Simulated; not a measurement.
NaAu₂: do energies and stresses tell the same story?

The calculation used DFT PBE, scalar-relativistic, plane waves, PAW.

Cutoff 420 eV; k points 8×8×8 on the computed 6-atom cell (Γ-centred); Gaussian smearing, width 0.10 eV; no spin polarisation.

Relaxed cell: Fd-3m, a = 7.940 Å, b = 7.940 Å, c = 7.940 Å, α = 90.00°, β = 90.00°, γ = 90.00°, 6 atoms in the primitive cell. Whether it is the stable form of this composition wasn't checked.

Energies at zero smearing and pressures from the stress tensor, at volumes with shape and atoms relaxed:
| V (Å³/atom) | E − E(first) (meV/atom) | P (GPa) |
| --- | --- | --- |
| 18.355 | 0.00 | 13.23 |
| 18.981 | -42.94 | 8.91 |
| 19.607 | -70.57 | 5.35 |
| 20.233 | -85.59 | 2.42 |
| 20.858 | -90.22 | 0.01 |
| 21.484 | -86.30 | -1.97 |
| 22.110 | -75.35 | -3.60 |
| 22.944 | -52.00 | -5.31 |

Check P = −dE/dV between neighbouring volumes, and get the bulk modulus from the pressures alone.

With 1 eV/Å³ = 160.2 GPa:
```tsv
middle V (Å³/atom)	−ΔE/ΔV (GPa)	mean P (GPa)
18.668	10.995	11.069
19.294	7.075	7.129
19.920	3.845	3.886
20.546	1.185	1.216
21.171	-1.003	-0.982
21.797	-2.804	-2.786
22.527	-4.485	-4.455
```

The two differ by 0.07 GPa at most. The mean of two end pressures misses the average over a step by about ΔV² P″/12, up to 0.07 GPa here; with that taken off 0.01 GPa remains. Around V = 20.858 Å³/atom, the two neighbours give B = −V ΔP/ΔV = 20.858 × 4.39 / 1.252 = 73.2 GPa, against B0 = 72.6 GPa from the Birch–Murnaghan fit of the energies.

Spin–orbit coupling is left out, which can shift energies with elements as heavy as these.

Cost: 9 runs of about 2.9 core-minutes in all, on Arm Neoverse V2 (shared hosts).